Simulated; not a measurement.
# RbAu under changes of volume

One of the cells (34.410 Å³/atom); the others are scaled copies at fixed shape and fractional positions:

```
Au Rb
1.0
     4.09800    0.00000    0.00000
     0.00000    4.09800    0.00000
     0.00000    0.00000    4.09800
Au Rb
1 1
Direct
  0.00000 0.00000 0.00000
  0.50000 0.50000 0.50000
```

* Program: an electronic-structure code
* Functional: HSE06
* Potentials or basis: built-in PAW
* Cutoff: 420 eV (not typed: the program's choice for these potentials)
* k mesh: 4 × 4 × 4
* Occupations: fermi-dirac, width 0.05 eV
* Spin: no spin polarisation

```csv
volume (Å³/atom),energy over the lowest point (meV/atom),pressure (GPa),gap on the mesh (eV)
32.345,33.71,2.4,0.12
33.034,24.06,2.0,0.20
33.722,16.22,1.6,0.27
34.410,10.03,1.2,0.33
35.098,5.41,0.9,0.39
35.786,?,?,?
36.475,0.00,0.3,0.49
```

Question: What does the run at 35.786 Å³/atom give?

Answer: Energy over the lowest point 2.09 meV/atom; pressure 0.6 GPa; gap on the mesh 0.44 eV.

Worked out: A Birch-Murnaghan fit of order 3 (a polynomial in V^(-2/3)) to the other rows has its minimum at 37.47 Å³/atom, just outside them, with B0 = V·E''(V) = 12.3 GPa and B' = 4.3. It gives 2.08 meV/atom at 35.786 Å³/atom, against the run's 2.09, and -dE/dV = 0.6 GPa, against 0.6. A parabola through the other rows of the gap, of slope 2.58 eV per unit of ln V there, gives 0.44 eV, against the run's 0.44.

Energies are extrapolated to zero smearing.

Caveats: spin-orbit coupling is left out, which moves the levels of the heavy elements; the PAW data sets come from PBE, with cores solved anew for the run's functional, which leaves a small shift of forces and pressure; the thresholds are loose for stress.

A mesh can miss the band edges.

Run times: 7 timed runs behind this (HSE06 single point; inputs of 2 atoms) needed 7.2 to 18 s of wall time each (median 13 s), on one NVIDIA H100 GPU, with 2 threads of AMD EPYC 7R13 (Zen 3). The hosts were shared, so the times are rough. The program was a development build.
